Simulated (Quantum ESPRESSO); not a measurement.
CrB2:

```
Cr B
1.0
     2.97000    0.00000    0.00000
    -1.48500    2.57210    0.00000
     0.00000    0.00000    3.07000
Cr B
1 2
Direct
  0.00000 0.00000 0.00000
  0.66667 0.33333 0.50000
  0.33333 0.66667 0.50000
```

Base run:

```yaml
Program: Quantum ESPRESSO 7.5
Functional: PBEsol
Potentials_or_basis: GBRV 1.5 PBEsol
Cutoff: 612 eV
Density_cutoff: 4898 eV
k_mesh: 10 × 10 × 9
Occupations: fermi-dirac, width 0.05 eV
Spin: collinear spin, ferromagnetic start
Starting_moments: "[3.0, 0.0, 0.0] μB"
Hubbard_terms: Cr d U = 4 eV
```

Its results: band gap on the k mesh none (metal or under the smearing width); pressure 12.2 GPa; net moment 2.55 μB per cell; site moments Cr +2.58; B -0.09 μB.

Question: After a change of settings the same cell gave: band gap on the k mesh none (metal or under the smearing width); pressure 6.5 GPa; net moment 2.35 μB per cell; site moments Cr +2.36; B -0.07 μB. Which change was it?
A. hubbard terms from Cr d U = 4 eV to none
B. hubbard terms from Cr d U = 4 eV to Cr d U = 8 eV
C. hubbard terms from Cr d U = 4 eV to Cr d U = 3 eV

Answer: C.

Caveats: a cell with one magnetic atom can't hold antiferromagnetic order, which such compounds often take; the U is typed as a test and isn't derived for this compound.

Wall times with 3 atoms in the input: PBEsol single point, 22 s; PBEsol+U single point (7 runs), 21 to 27 s each. They ran on 2 MPI ranks of Arm Neoverse V1. This isn't a like-for-like benchmark. The hosts were shared, so the times are rough.
